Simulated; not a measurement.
# ThAs: elastic constants

Aim: the elastic tensor from the stress of slightly strained cells, and the moduli that follow. Runs: atoms relaxed in the deposited cell (PAW); reference run (PAW and LAPW).

Computed with an electronic-structure code (DFT LDA, frozen-core PAW and all-electron LAPW, scalar-relativistic unless said, unless a step's input says otherwise).

### 1 Starting point

Symmetry: Fm-3m, No. 225, cubic system. Conventional cell: a = 5.972 Å, b = 5.972 Å, c = 5.972 Å, α = 90.00°, β = 90.00°, γ = 90.00°. Th (site symmetry m-3m) has 6 As at 2.99 Å as nearest neighbours. As (site symmetry m-3m) is surrounded by 6 Th at 2.99 Å.

As a file:

```xyz
2
Lattice="0.0000 2.9860 2.9860 2.9860 0.0000 2.9860 2.9860 2.9860 0.0000" Properties=species:S:1:pos:R:3 pbc="T T T"
Th    0.0000    0.0000    0.0000
As    2.9860    2.9860    2.9860
```

Cartesian axes are those of the input's lattice vectors. The structure goes back to a database entry.

### 2 Atoms relaxed in the deposited cell, PAW

input.yaml

```yaml
crystal:
  lattice:
    - [0.0, 2.986, 2.986]
    - [2.986, 0.0, 2.986]
    - [2.986, 2.986, 0.0]
  atoms:
    - { symbol: Th, position: [0.0, 0.0, 0.0] }
    - { symbol: As, position: [0.5, 0.5, 0.5] }
kpoints:
  mp_grid: { grid: [14, 14, 14] }
scf:
  occupations: { method: fermi_dirac, width: 0.08 }
hamiltonian:
  xc: lda
  pseudopotentials: { kind: paw }
relax:
  f_tol: 0.002
  max_steps: 80
output:
  forces: true
  stress: true
```

Launch:

```
dft run input.yaml --threads 1 --pin off --max-ram 2560MiB --backend cpu --events-out ev --progress --plain --runs-dir out
```

Log (excerpt; [...] marks lines left out):

```text
Warning: output.stress: scf.convergence.dr2_threshold = 1e-7 eV (the SCF's general default) is looser than the 2e-10 eV advised for a printed stress (1e-10 eV for each atom of the cell: 2). What an SCF threshold leaves in a stress goes as its square root, and in the free energy as the [...]
Pseudopotentials: kind: paw
Pseudopotential: Th, paw, valence charge 12, recommended cutoff 420 eV (normal), Th.paw
Pseudopotential: As, paw, valence charge 15, recommended cutoff 420 eV (normal), As.paw
Functional definition: SPW92
[...]
Crystal: 2 atoms, lattice volume = 53.248 Å³
Basis set: ecut = 420 eV, 1037 PW (Γ)
Bands: 18, of which v1, the nominal top of the filled ones, is band 14 counted from 1 (13 counted from 0)
Symmetry: 48 space group operations
Space group: Fm-3m (ITA 225), of the structure as read, at distance tolerance 3.8e-5 Å
k-points: 104 of 2744
[...]
SCF iter   1: F=—  HF=-17648.845615 eV  |F-HF|=—  |Δ(HF+E_count)|=         —  Δρ=4.06e-3  dr2=6.38e-3  ethr=1.77e-3  ⟨swp⟩=4.1  Hψ=7491  notcnv=0
[...]
SCF iter   7: F=-17648.842773 eV  HF=-17648.842773 eV  |F-HF|=2.95e-9  |Δ(HF+E_count)|=   2.70e-8  Δρ=2.85e-6  dr2=4.82e-9  ethr=3.70e-10  ⟨swp⟩=4.0  Hψ=6519  notcnv=0
[...]
relax step   1: F+E_penalty+E_count = -17648.84277329 eV  Δ(F+E_penalty+E_count) = +0.000e0 eV  max|allowed force component| = 1.183e-30 eV/Å  Δτ_max = 0.0000 Å  (7 SCF iters, accepted)
SCF converged after 7 iterations
Free energy (F): -17648.842773 eV
[...]
E sigma→0 (E₀):  -17648.828947 eV
Entropy (-TS):   -0.027652 eV (-13.826 meV/atom)
Fermi energy:    13.626535 eV
[...]
--- Forces (eV/Å), atoms counted from 1 ---
  atom   1  Th     0.00000000    -0.00000000    -0.00000000
  atom   2  As     0.00000000    -0.00000000    -0.00000000
[...]
--- Stress (GPa, compression-positive) ---
       -3.178583      -0.000000      -0.000000
       -0.000000      -3.178583      -0.000000
        0.000000       0.000000      -3.178583
  P = ⅓ Tr σ = -3.1786 GPa (-31.786 kbar)
--- Relaxed structure (1 steps of the walk, 1 accepted, 0 SCFs on fresh bases) ---
  F+E_penalty+E_count = -17648.84277329 eV   max|allowed force component| = 1.183e-30 eV/Å
  atoms:
    - { symbol: Th, position: [0.0, 0.0, 0.0] }
    - { symbol: As, position: [0.5, 0.5, 0.5] }
```

Run time: 4.2 s. Hardware: 1 thread of Intel Xeon 6975P-C (Granite Rapids), shared host; peak memory 0.44 GiB.

Symmetry fixes every atom, so the forces vanish and nothing can move.

### 3 Reference run, PAW

input.yaml: that of step 2 with these lines changed.

```diff
@@ -15,7 +15,5 @@
   pseudopotentials: { kind: paw }
-relax:
-  f_tol: 0.002
-  max_steps: 80
-output:
-  forces: true
-  stress: true
+elastic:
+  mode: relaxed_ion
+  stencil: two_point
+  amplitude: 0.005
```

Launch:

```
dft run input.yaml --threads 1 --pin off --max-ram 2560MiB --backend cpu --events-out ev --progress --plain --runs-dir out
```

Log:

```text
Engine: dft
[... 4 set-up lines as earlier in the session ...]
  exchange = slater_x
  correlation = pw_c
Crystal: 2 atoms, lattice volume = 53.248 Å³
Basis set: ecut = 420 eV, 1037 PW (Γ)
Bands: 18, of which v1, the nominal top of the filled ones, is band 14 counted from 1 (13 counted from 0)
[... 2 set-up lines as earlier in the session ...]
k-points: 104 of 2744
Non-local potential: Th, projectors of the file, l = 0: 3, l = 1: 2, l = 2: 2, l = 3: 3
Non-local potential: As, projectors of the file, l = 0: 2, l = 1: 2, l = 2: 3, l = 3: 1
PAW form: soft (Blöchl's): semilocal exchange-correlation on the pseudo side does not see the compensation charge
PAW frozen core: Th, regenerated for the run's functional, and the local potential with it (the file was generated under x = pbe(κ = 0.804, μ = 0.2195149727645171), c = pbe(β = 0.06672455060314922))
PAW frozen core: As, regenerated for the run's functional, and the local potential with it (the file was generated under x = pbe(κ = 0.804, μ = 0.2195149727645171), c = pbe(β = 0.06672455060314922))
PAW one-centre angular grid: Th, 590 points (default); XC on 64 Gauss nodes
PAW one-centre angular grid: As, 590 points (default); XC on 64 Gauss nodes
Initial density: superposition of atomic densities (neutral atoms: chi_scale 0, normalization atom), corrected by the library's trained network
Initial wavefunctions: pseudopotential atomic-orbital guess
Functional: x = slater, c = lda
SCF iter   1: F=—  HF=-17648.845615 eV  |F-HF|=—  |Δ(HF+E_count)|=         —  Δρ=4.06e-3  dr2=6.38e-3  ethr=1.77e-3  ⟨swp⟩=4.1  Hψ=7491  notcnv=0
preconditioner: auto → Kerker (q_TF=auto, 2.436 Å⁻¹)  [metal: Δε(μ)=0.007 eV  Ē_g=11.215 eV  σ=0.080 eV  W_gap=0.02  n_scr=14 (ndim 8)  ℏωp=19.7 eV  f_vac=0.000  D(μ)=1.35/eV (n_scr^D=14)]
SCF iter   2: F=—  HF=-17648.843606 eV  |F-HF|=—  |Δ(HF+E_count)|=   2.01e-3  Δρ=2.24e-3  dr2=2.15e-3  ethr=2.36e-5  ⟨swp⟩=2.3  Hψ=3835  notcnv=0
SCF iter   3: F=—  HF=-17648.842793 eV  |F-HF|=—  |Δ(HF+E_count)|=   8.13e-4  Δρ=2.91e-4  dr2=4.00e-5  ethr=7.98e-6  ⟨swp⟩=2.0  Hψ=3133  notcnv=0
SCF iter   4: F=—  HF=-17648.842776 eV  |F-HF|=—  |Δ(HF+E_count)|=   1.68e-5  Δρ=6.11e-5  dr2=2.70e-6  ethr=1.48e-7  ⟨swp⟩=2.0  Hψ=3226  notcnv=0
SCF iter   5: F=—  HF=-17648.842775 eV  |F-HF|=—  |Δ(HF+E_count)|=   1.21e-6  Δρ=3.43e-5  dr2=8.43e-7  ethr=1.00e-8  ⟨swp⟩=2.0  Hψ=3219  notcnv=0
SCF iter   6: F=—  HF=-17648.842773 eV  |F-HF|=—  |Δ(HF+E_count)|=   1.50e-6  Δρ=1.36e-5  dr2=1.15e-7  ethr=3.12e-9  ⟨swp⟩=2.0  Hψ=3175  notcnv=0
SCF iter   7: F=—  HF=-17648.842773 eV  |F-HF|=—  |Δ(HF+E_count)|=   2.72e-8  Δρ=2.84e-6  dr2=4.88e-9  ethr=4.26e-10  ⟨swp⟩=2.0  Hψ=2151  notcnv=0
SCF iter   8: F=—  HF=-17648.842773 eV  |F-HF|=—  |Δ(HF+E_count)|=   1.08e-9  Δρ=4.64e-7  dr2=1.28e-10  ethr=1.81e-11  ⟨swp⟩=2.0  Hψ=3187  notcnv=0
SCF iter   9: F=—  HF=-17648.842773 eV  |F-HF|=—  |Δ(HF+E_count)|=  3.64e-12  Δρ=9.46e-8  dr2=3.74e-12  ethr=4.75e-13 (applied; sched 1.00e-12)  ⟨swp⟩=2.6  Hψ=3391  notcnv=0
SCF iter  10: F=—  HF=-17648.842773 eV  |F-HF|=—  |Δ(HF+E_count)|=  3.64e-12  Δρ=1.71e-8  dr2=2.25e-13  ethr=1.39e-14 (applied; sched 1.00e-12)  ⟨swp⟩=2.0  Hψ=3319  notcnv=0
SCF iter  11: F=-17648.842773 eV  HF=-17648.842773 eV  |F-HF|=0.00e0  |Δ(HF+E_count)|=  3.64e-12  Δρ=2.21e-9  dr2=1.46e-15  ethr=1.00e-12  ⟨swp⟩=4.5  Hψ=6381  notcnv=0
the search or the solves at the SCF's close seem to have found levels that the self-consistency loop had missed (the run counts 1). By its estimate they hold 8.87e-12 electrons. The energies and the density leave them out; if the run goes on with those levels, later outputs use occupations computed again with them
SCF 1 converged in 11 iterations: F = -17648.842773 eV  dr2 = 1.46e-15
Crystal: 2 atoms, lattice volume = 52.981 Å³
Basis set: ecut = 420 eV, 1029 PW (Γ)
Symmetry: 16 space group operations
k-points: 244 of 2744
Initial density: handed on by an earlier stage of this run
Initial wavefunctions: those handed on with the density
iter 1 solved again at ethr=9.19e-7 eV; its pass at ethr=3.10e-3 eV (dr2=2.48e-4 eV) is discarded
SCF iter   1: F=—  HF=-17648.847137 eV  |F-HF|=—  |Δ(HF+E_count)|=         —  Δρ=5.92e-4  dr2=3.07e-4  ethr=9.19e-7  ⟨swp⟩=2.0  Hψ=29447  notcnv=0
preconditioner: auto → Kerker (q_TF=auto, 2.438 Å⁻¹)  [metal: Δε(μ)=0.003 eV  Ē_g=11.241 eV  σ=0.080 eV  W_gap=0.01  n_scr=14 (ndim 8)  ℏωp=19.8 eV  f_vac=0.000  D(μ)=1.34/eV (n_scr^D=14)]
SCF iter   2: F=—  HF=-17648.847058 eV  |F-HF|=—  |Δ(HF+E_count)|=   7.94e-5  Δρ=3.74e-4  dr2=1.24e-4  ethr=9.19e-7  ⟨swp⟩=1.0  Hψ=4392  notcnv=0
SCF iter   3: F=—  HF=-17648.847007 eV  |F-HF|=—  |Δ(HF+E_count)|=   5.08e-5  Δρ=4.68e-5  dr2=1.04e-6  ethr=4.60e-7  ⟨swp⟩=2.0  Hψ=5509  notcnv=0
SCF iter   4: F=—  HF=-17648.847007 eV  |F-HF|=—  |Δ(HF+E_count)|=   2.57e-8  Δρ=1.02e-5  dr2=6.06e-8  ethr=3.84e-9  ⟨swp⟩=2.3  Hψ=7336  notcnv=0
SCF iter   5: F=—  HF=-17648.847007 eV  |F-HF|=—  |Δ(HF+E_count)|=  6.44e-10  Δρ=2.81e-6  dr2=5.26e-9  ethr=2.25e-10  ⟨swp⟩=2.0  Hψ=7419  notcnv=0
SCF iter   6: F=—  HF=-17648.847007 eV  |F-HF|=—  |Δ(HF+E_count)|=   8.61e-9  Δρ=1.41e-6  dr2=1.04e-9  ethr=1.95e-11  ⟨swp⟩=2.0  Hψ=7480  notcnv=0
SCF iter   7: F=—  HF=-17648.847007 eV  |F-HF|=—  |Δ(HF+E_count)|=  1.71e-10  Δρ=4.10e-7  dr2=7.60e-11  ethr=3.84e-12  ⟨swp⟩=2.0  Hψ=7334  notcnv=0
SCF iter   8: F=—  HF=-17648.847007 eV  |F-HF|=—  |Δ(HF+E_count)|=  1.09e-11  Δρ=5.72e-8  dr2=1.84e-12  ethr=2.81e-13 (applied; sched 1.00e-12)  ⟨swp⟩=2.1  Hψ=7514  notcnv=0
SCF iter   9: F=-17648.847007 eV  HF=-17648.847007 eV  |F-HF|=7.28e-12  |Δ(HF+E_count)|=  3.64e-12  Δρ=1.13e-8  dr2=8.92e-14  ethr=1.00e-12  ⟨swp⟩=3.9  Hψ=18916  notcnv=0
SCF 2 converged in 9 iterations: F = -17648.847007 eV  dr2 = 8.92e-14
Crystal: 2 atoms, lattice volume = 53.514 Å³
Basis set: ecut = 420 eV, 1047 PW (Γ)
iter 1 solved again at ethr=3.02e-10 eV; its pass at ethr=3.10e-3 eV (dr2=8.16e-8 eV) is discarded
SCF iter   1: F=—  HF=-17648.836485 eV  |F-HF|=—  |Δ(HF+E_count)|=         —  Δρ=1.26e-5  dr2=8.50e-8  ethr=3.02e-10  ⟨swp⟩=3.0  Hψ=30797  notcnv=0
preconditioner: auto → Kerker (q_TF=auto, 2.434 Å⁻¹)  [metal: Δε(μ)=0.010 eV  Ē_g=11.221 eV  σ=0.080 eV  W_gap=0.03  n_scr=14 (ndim 8)  ℏωp=19.7 eV  f_vac=0.000  D(μ)=1.35/eV (n_scr^D=14)]
SCF iter   2: F=—  HF=-17648.836485 eV  |F-HF|=—  |Δ(HF+E_count)|=   1.66e-8  Δρ=7.66e-6  dr2=3.35e-8  ethr=3.02e-10  ⟨swp⟩=1.0  Hψ=4394  notcnv=0
SCF iter   3: F=—  HF=-17648.836485 eV  |F-HF|=—  |Δ(HF+E_count)|=   1.02e-8  Δρ=1.14e-6  dr2=9.56e-10  ethr=1.24e-10  ⟨swp⟩=2.4  Hψ=6542  notcnv=0
SCF iter   4: F=—  HF=-17648.836485 eV  |F-HF|=—  |Δ(HF+E_count)|=  8.62e-10  Δρ=5.85e-7  dr2=1.66e-10  ethr=3.54e-12  ⟨swp⟩=2.0  Hψ=7399  notcnv=0
SCF iter   5: F=—  HF=-17648.836485 eV  |F-HF|=—  |Δ(HF+E_count)|=  2.55e-11  Δρ=1.86e-7  dr2=1.63e-11  ethr=6.16e-13 (applied; sched 1.00e-12)  ⟨swp⟩=2.8  Hψ=7892  notcnv=0
SCF iter   6: F=—  HF=-17648.836485 eV  |F-HF|=—  |Δ(HF+E_count)|=  3.64e-12  Δρ=3.76e-8  dr2=1.03e-12  ethr=6.02e-14 (applied; sched 1.00e-12)  ⟨swp⟩=1.2  Hψ=4780  notcnv=0
SCF iter   7: F=-17648.836485 eV  HF=-17648.836485 eV  |F-HF|=7.28e-12  |Δ(HF+E_count)|=  7.28e-12  Δρ=7.43e-9  dr2=2.84e-14  ethr=1.00e-12  ⟨swp⟩=3.0  Hψ=19366  notcnv=0
SCF 3 converged in 7 iterations: F = -17648.836485 eV  dr2 = 2.84e-14
Crystal: 2 atoms, lattice volume = 53.247 Å³
Basis set: ecut = 420 eV, 1041 PW (Γ)
Symmetry: 8 space group operations
k-points: 428 of 2744
iter 1 solved again at ethr=4.29e-8 eV; its pass at ethr=3.10e-3 eV (dr2=1.16e-5 eV) is discarded
SCF iter   1: F=—  HF=-17648.842679 eV  |F-HF|=—  |Δ(HF+E_count)|=         —  Δρ=1.76e-4  dr2=1.37e-5  ethr=4.29e-8  ⟨swp⟩=3.5  Hψ=56229  notcnv=0
preconditioner: auto → Kerker (q_TF=auto, 2.436 Å⁻¹)  [metal: Δε(μ)=0.002 eV  Ē_g=11.230 eV  σ=0.080 eV  W_gap=0.01  n_scr=14 (ndim 8)  ℏωp=19.7 eV  f_vac=0.000  D(μ)=1.34/eV (n_scr^D=14)]
SCF iter   2: F=—  HF=-17648.842675 eV  |F-HF|=—  |Δ(HF+E_count)|=   3.53e-6  Δρ=1.00e-4  dr2=4.67e-6  ethr=4.29e-8  ⟨swp⟩=1.2  Hψ=7809  notcnv=0
SCF iter   3: F=—  HF=-17648.842675 eV  |F-HF|=—  |Δ(HF+E_count)|=   6.17e-7  Δρ=8.61e-6  dr2=3.91e-8  ethr=1.73e-8  ⟨swp⟩=2.0  Hψ=9928  notcnv=0
SCF iter   4: F=—  HF=-17648.842674 eV  |F-HF|=—  |Δ(HF+E_count)|=   5.24e-7  Δρ=1.57e-6  dr2=1.30e-9  ethr=1.45e-10  ⟨swp⟩=2.0  Hψ=10686  notcnv=0
SCF iter   5: F=—  HF=-17648.842674 eV  |F-HF|=—  |Δ(HF+E_count)|=  1.71e-10  Δρ=4.51e-7  dr2=1.91e-10  ethr=4.82e-12  ⟨swp⟩=2.0  Hψ=13119  notcnv=0
SCF iter   6: F=—  HF=-17648.842674 eV  |F-HF|=—  |Δ(HF+E_count)|=  1.46e-10  Δρ=2.26e-7  dr2=4.38e-11  ethr=7.07e-13 (applied; sched 1.00e-12)  ⟨swp⟩=2.0  Hψ=13092  notcnv=0
SCF iter   7: F=—  HF=-17648.842674 eV  |F-HF|=—  |Δ(HF+E_count)|=  1.82e-11  Δρ=9.25e-8  dr2=4.74e-12  ethr=1.62e-13 (applied; sched 1.00e-12)  ⟨swp⟩=2.0  Hψ=13071  notcnv=0
SCF iter   8: F=-17648.842674 eV  HF=-17648.842674 eV  |F-HF|=1.09e-11  |Δ(HF+E_count)|=  7.28e-12  Δρ=1.27e-8  dr2=7.08e-14  ethr=1.00e-12  ⟨swp⟩=3.7  Hψ=33819  notcnv=0
SCF 4 converged in 8 iterations: F = -17648.842674 eV  dr2 = 7.08e-14
iter 1 solved again at ethr=1.93e-11 eV; its pass at ethr=3.10e-3 eV (dr2=5.21e-9 eV) is discarded
SCF iter   1: F=—  HF=-17648.842674 eV  |F-HF|=—  |Δ(HF+E_count)|=         —  Δρ=3.44e-6  dr2=5.06e-9  ethr=1.93e-11  ⟨swp⟩=3.1  Hψ=56441  notcnv=0
SCF iter   2: F=—  HF=-17648.842674 eV  |F-HF|=—  |Δ(HF+E_count)|=  4.04e-10  Δρ=1.99e-6  dr2=1.74e-9  ethr=1.87e-11  ⟨swp⟩=1.4  Hψ=7897  notcnv=0
SCF iter   3: F=—  HF=-17648.842674 eV  |F-HF|=—  |Δ(HF+E_count)|=  2.29e-10  Δρ=2.81e-7  dr2=4.96e-11  ethr=6.45e-12  ⟨swp⟩=2.2  Hψ=11906  notcnv=0
SCF iter   4: F=—  HF=-17648.842674 eV  |F-HF|=—  |Δ(HF+E_count)|=  3.64e-12  Δρ=1.10e-7  dr2=6.59e-12  ethr=1.84e-13 (applied; sched 1.00e-12)  ⟨swp⟩=2.0  Hψ=13075  notcnv=0
SCF iter   5: F=—  HF=-17648.842674 eV  |F-HF|=—  |Δ(HF+E_count)|=  7.28e-12  Δρ=4.06e-8  dr2=1.20e-12  ethr=2.44e-14 (applied; sched 1.00e-12)  ⟨swp⟩=2.0  Hψ=11706  notcnv=0
SCF iter   6: F=-17648.842674 eV  HF=-17648.842674 eV  |F-HF|=0.00e0  |Δ(HF+E_count)|=  3.64e-12  Δρ=9.19e-9  dr2=5.59e-14  ethr=1.00e-12  ⟨swp⟩=3.0  Hψ=34163  notcnv=0
SCF 5 converged in 6 iterations: F = -17648.842674 eV  dr2 = 5.59e-14
SCF converged after 11 iterations
Free energy (F): -17648.842773 eV
Harris-Foulkes:  -17648.842773 eV  (|F-HF|=0.00e0)
Internal energy: -17648.815121 eV  (E = F + TS)
E sigma→0 (E₀):  -17648.828947 eV
Entropy (-TS):   -0.027652 eV (-13.826 meV/atom)
Fermi energy:    13.626549 eV
--- Per-component energies (eV) ---
  E_band       = -210.858634
  E_kinetic    = 330.653984
  E_local      = -2154.780620  (includes V_loc(G=0)·N_el)
  E_nonlocal   = -503.406878
  E_hartree    = 1099.598357
  E_xc         = -466.362514
  E_vxc        = -259.928365  (∫ρ·V_xc dr)
  E_paw        = -13444.228117  (= ΣΔE_a)
  E_vpaw       = 177.406521  (= ΣTr[D̂ρ^β])
  E_aug_tail   = 0.000009  (compensation charges beyond the density's cutoff)
  E_ewald      = -2512.605453
  E_core_change = 2.316109  (= ΣΔE_core)
  E_smearing   = -0.027652  (= −TS)
  E_closure    = 0.000000  (closes the sum)
  Σ components = -17648.842773   (vs F -17648.842773, Δ=0.00e0)
--- Forces (eV/Å), atoms counted from 1 ---
  atom   1  Th     0.00000000    -0.00000000    -0.00000000
  atom   2  As     0.00000000     0.00000000    -0.00000000
  max |Σ_I F_I| component: 5.13e-30 eV/Å
--- Stress (GPa, compression-positive) ---
       -3.178601      -0.000000      -0.000000
       -0.000000      -3.178601      -0.000000
        0.000000      -0.000000      -3.178601
  P = ⅓ Tr σ = -3.1786 GPa (-31.786 kbar)
--- Band table (eV; the first three rows and the last of 104) ---
  k-point 0: bands = ["-26.2964", "-21.6213", "-21.6213", "-21.6013", "-21.6013", "-21.6013", "-3.9306", "-3.9306", "-3.9306", "1.9705", "12.0755", "12.0755", "12.0755", "13.7783", "13.7783", "13.7783", "14.6958", "14.9623"]
  k-point 1: bands = ["-26.2949", "-21.6213", "-21.6213", "-21.6013", "-21.6013", "-21.6013", "-3.9830", "-3.9330", "-3.9330", "2.0652", "11.7701", "11.9206", "11.9206", "13.7192", "13.8487", "13.8487", "14.8691", "15.0724"]
  k-point 2: bands = ["-26.2907", "-21.6215", "-21.6215", "-21.6013", "-21.6012", "-21.6012", "-4.1231", "-3.9398", "-3.9398", "2.3284", "11.0913", "11.5623", "11.5623", "13.6435", "14.0352", "14.0352", "15.1982", "15.2926"]
  k-point 103: bands = ["-26.2586", "-21.6215", "-21.6175", "-21.6012", "-21.6008", "-21.6003", "-4.4124", "-4.3293", "-4.2478", "3.0042", "10.1820", "11.2695", "11.3328", "13.8356", "14.5057", "15.4297", "15.4797", "15.6124"]
--- Elastic constants: 2 strain directions × 2 members + reference (group order 48) ---
  dense FFT box of the reference and of every strained cell: 30×30×30
  strains applied: 11, 23; error gains: componentwise 1.00 (the most a stress slope's error grows in a printed constant), spectral 1.73 (1 for all six strains in a standard setting)
  C = ∂σ_k/∂η_j (tension-positive GPa; Voigt order 11 22 33 23 13 12):
       247.655     25.094     25.094      0.000     -0.000      0.000
        25.094    247.655     25.094      0.000      0.000     -0.000
        25.094     25.094    247.655     -0.000      0.000      0.000
         0.000     -0.000     -0.000     25.528      0.000     -0.000
         0.000     -0.000      0.000     -0.000     25.528      0.000
         0.000     -0.000      0.000     -0.000     -0.000     25.528
  reference stress σ⁰ (GPa):      3.179      3.179      3.179      0.000      0.000      0.000
  C* (energy form; C + prestress term) asymmetry max|C*_kj − C*_jk| = 3.553e-15 GPa — a small one proves nothing (zero by symmetry where the batch's group is 432, −43m or m−3m); a large one is finite-difference/SCF noise where every solve meets its electron count
  moduli (Voigt/Reuss/Hill, GPa): K = 99.28/99.28/99.28   G = 59.83/36.90/48.37   E = 124.83   ν = 0.290
  mechanically stable: yes (min eigenvalue of sym C = 25.53 GPa)
  strain η (Voigt 11):  stress-route row diagonal C_11 = 247.65 GPa, energy-path curvature d²(F+E_count+ΔE)/dδ²/Ω₀ = 247.59 GPa
         δ    σ_11 (GPa)             F (eV)   n_scf  n_hpsi   n_pw
    -5.000e-3       1.9004      -17648.8470069       9  100649   1052   relax 0 steps, max|allowed force component| 4.93e-31 eV/Å
     5.000e-3       4.3770      -17648.8364848       7   86470   1057   relax 0 steps, max|allowed force component| 1.98e-29 eV/Å
  strain η (Voigt 23):  stress-route row diagonal C_44 = 25.53 GPa, energy-path curvature d²(F+E_count+ΔE)/dδ²/Ω₀ = 23.94 GPa
         δ    σ_23 (GPa)             F (eV)   n_scf  n_hpsi   n_pw
    -5.000e-3      -0.1276      -17648.8426742       8  167063   1056   relax 0 steps, max|allowed force component| 1.30e-29 eV/Å
     5.000e-3       0.1276      -17648.8426742       6  144492   1056   relax 0 steps, max|allowed force component| 8.68e-30 eV/Å
```

Wall time 57 s (1 thread of Intel Xeon 6975P-C (Granite Rapids), shared host); peak memory 0.68 GiB.

C in GPa (Voigt order xx, yy, zz, yz, xz, xy):

```
247.7  25.1  25.1   0.0   0.0   0.0
 25.1 247.7  25.1   0.0   0.0   0.0
 25.1  25.1 247.7   0.0   0.0   0.0
  0.0   0.0   0.0  25.5   0.0   0.0
  0.0   0.0   0.0   0.0  25.5   0.0
  0.0   0.0   0.0   0.0   0.0  25.5
```

[end of part 1 of 2]
